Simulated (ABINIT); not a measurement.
A run of ABINIT 10.8.3 (patched build):

File run.abi:

```
# Pseudopotentials
pp_dirpath "./"
pseudos "W.LDA_PW-JTH.xml, Ti.LDA_PW-JTH.xml"

# Structure
acell 3*1.0 Angstrom
rprim
     1.5937252200    -2.2546343387     0.0000000000
     1.5937252200     2.2546343387     0.0000000000
     0.0000000000     0.0000000000     4.4681168022
ntypat 2
znucl 74 22
natom 2
typat 1 2
xred
     0.5000000000     0.5000000000     0.5000000000
     0.0000000000     0.0000000000     0.0000000000
chkprim 0
chksymtnons 0
tolsym 1.0e-6

# Plane-wave basis
ecut 16.0
pawecutdg 32.0

# k points
kptopt 1
ngkpt 10 10 6
nshiftk 1
shiftk 0.0 0.0 0.0

# Exchange and correlation
ixc 7

# Bands and occupations
nband 17
occopt 3
tsmear 0.05 eV

# SCF cycle
nstep 100
tolvrs 1.0e-9

# Output
iomode 3
prtwf 0
prtden 0
prteig 0
prtebands 0

# Relaxation
ionmov 22
ntime 60
tolmxf 5.0e-5
optcell 2
dilatmx 1.08
ecutsm 0.5
```

Potentials or basis: JTH PAW LDA v2.0.

Launch:

```sh
$ abinit run.abi > log 2>&1
```

Hardware: 1 thread of Arm Neoverse V1, with other jobs on the host.

Problem. Estimate the wall time of this run.

Solution. Wall time 5.2 min on 1 thread of Arm Neoverse V1 (shared host), peak memory 0.14 GiB. Counts: scf iterations 60, mpi ranks 1, k points 124, bands 17, plane waves 850, ion steps 6.
